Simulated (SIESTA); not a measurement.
The system is TlCl.

```
Tl Cl
1.0
     3.83400    0.00000    0.00000
     0.00000    3.83400    0.00000
     0.00000    0.00000    3.83400
Tl Cl
1 1
Cartesian
  0.0000 0.0000 0.0000
  1.9170 1.9170 1.9170
```

Base run:

- Program: SIESTA 5.4.2
- Functional: PW91
- Potentials or basis: PseudoDojo 0.4 standard (PBE files)
- Basis: DZP (energy shift 0.003 Ry; two zetas on semicore shells)
- Grid cutoff: 800 Ry
- Energy shift: 0.003 Ry
- k mesh: 7 × 7 × 7
- Occupations: fermi-dirac, width 0.05 eV
- Spin: no spin polarisation

Its results: pressure 1.0 GPa.

After a change of settings the same cell gave: pressure 3.3 GPa. Which change was it?
A. functional from PW91 to LDA; potentials or basis from PseudoDojo 0.4 standard (PBE files) to PseudoDojo 0.4 standard (LDA files)
B. functional from PW91 to WC; potentials or basis from PseudoDojo 0.4 standard (PBE files) to PseudoDojo 0.4 standard (PBEsol files)
C. functional from PW91 to RPBE
D. functional from PW91 to PBEsol; potentials or basis from PseudoDojo 0.4 standard (PBE files) to PseudoDojo 0.4 standard (PBEsol files)

C.

RPBE binds less tightly than PW91, so the same cell stands under more pressure.

Caveats: the potentials were made for another functional, which shifts forces and pressure; the basis of atomic orbitals isn't converged, which shifts pressures, moduli and gaps.

Runs at the PBE level aren't shown here.

Time and hardware: 8 timed runs behind this (inputs of 2 atoms) took 54 to 63 s of wall time each (median 56 s), on one thread of Arm Neoverse V2. Among them: LDA band structure, 54 s; WC band structure, 56 s; PBEsol band structure, 56 s; PW91 band structure, 56 s; RPBE band structure, 63 s. Launch command of the longest: `siesta < TlCl.fdf > TlCl.out 2>&1`. This isn't a like-for-like benchmark. The hosts were shared with other jobs.
